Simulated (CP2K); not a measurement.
The system is CuCl.

```
CELL_PARAMETERS angstrom
3.91000 0.00000 0.00000
-1.95500 3.38616 0.00000
0.00000 0.00000 6.42000
ATOMIC_POSITIONS crystal
Cu 0.66667 0.33333 0.50000
Cu 0.33333 0.66667 0.00000
Cl 0.66667 0.33333 0.88500
Cl 0.33333 0.66667 0.38500
```

Base run:

- Program: CP2K 2026.2
- Functional: LDA
- Potentials or basis: GTH_POTENTIALS Cu GTH-PADE-q11, Cl GTH-PADE-q7; DZVP-MOLOPT-SR-GTH basis
- Density cutoff: 6123 eV
- k mesh: 6 × 6 × 3
- Occupations: fermi-dirac, width 0.05 eV
- Spin: no spin polarisation
- Hubbard terms: Cu d U = 4.0 eV

Its results: band gap on the k mesh 1.95 eV, direct; largest force 0.076 eV/Å.

Task: The run is repeated on the same cell with these changes: hubbard terms from Cu d U = 4.0 eV to Cu d U = 6.0 eV. What comes out?

Result: Band gap on the k mesh 2.67 eV, direct; largest force 0.047 eV/Å.

Caveats: the U term came out negative, which shows unphysical Mulliken occupations; this program's U acts on Mulliken populations of all basis functions of the shell, so it isn't the U of plane-wave codes; energies scatter by some meV and the pressure isn't listed; the basis of atomic orbitals isn't converged, which shifts pressures, moduli and gaps.

Run times: of two timed runs behind this (LDA+U single point; inputs of 4 atoms), the shorter needed 51 s of wall time and the longer 61 s, on one thread of AMD EPYC 7R43 (Zen 3). Launch command: `OMP_NUM_THREADS=1 cp2k.psmp -i cucl_scf.inp -o cucl_scf.out`. The hosts were shared with other jobs, which can slow a run.
